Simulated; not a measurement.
A point defect in WS2

These are results of an electronic-structure code, DFT PBE, scalar-relativistic, plane waves, PAW, not measurements. (420 eV cutoff, 2×2×2 k-mesh, Gaussian smearing of 0.01 eV, collinear spin)

Host crystal, relaxed:

```xyz
3
Lattice="1.5939 0.9202 7.4744 -1.5939 0.9202 7.4744 0.0000 -1.8404 7.4744" Properties=species:S:1:pos:R:3 pbc="T T T"
W     0.0000    0.0000    0.0152
S     0.0000    0.0000    9.0607
S     0.0000    0.0000    5.9186
```

Supercell of 48 atoms, rows in host cell vectors: 1 1 -3; 1 -3 1; -3 1 1. Atoms relax at the host's cell, keeping the symmetry that the supercell leaves at the site. The cell is small, so energies carry finite-size errors of tenths of an eV. The host's Kohn–Sham gap is 1.64 eV. Atoms are taken from and returned to the elements' standard states.

Spin-orbit coupling is left out, which matters for the bands and energies of heavy elements.

The defect is an interstitial at (0.812, 0.844, 0.844) of the host cell.

```json
{"charge": "0", "E_f at the valence band top (eV)": "2.13", "moment (μB)": "1.00", "largest move (Å)": "1.30", "atoms near the site": "2 S at 1.79 Å, 1 S at 2.54 Å, 1 W at 2.86 Å, 2 W at 3.29 Å, 1 S at 3.31 Å"}
```

(1) Which element is it? Judge by the nearest distance in charge 0 and covalent radii.
A. Cr
B. H
C. Zr
D. Ba
E. Re

Results:

(1) B. The nearest neighbour is S at 1.79 Å, and the summed covalent radii with S are 3.20 Å for Ba, 2.44 Å for Cr, 1.36 Å for H, 2.56 Å for Re, 2.80 Å for Zr, so H fits best. Bonds can miss such sums by a tenth of an ångström or more.

Cost: 2 runs of about 2.4 core-hours in all, on Intel Xeon Processor @ 2.50GHz (Skylake/Cascade Lake) (shared hosts).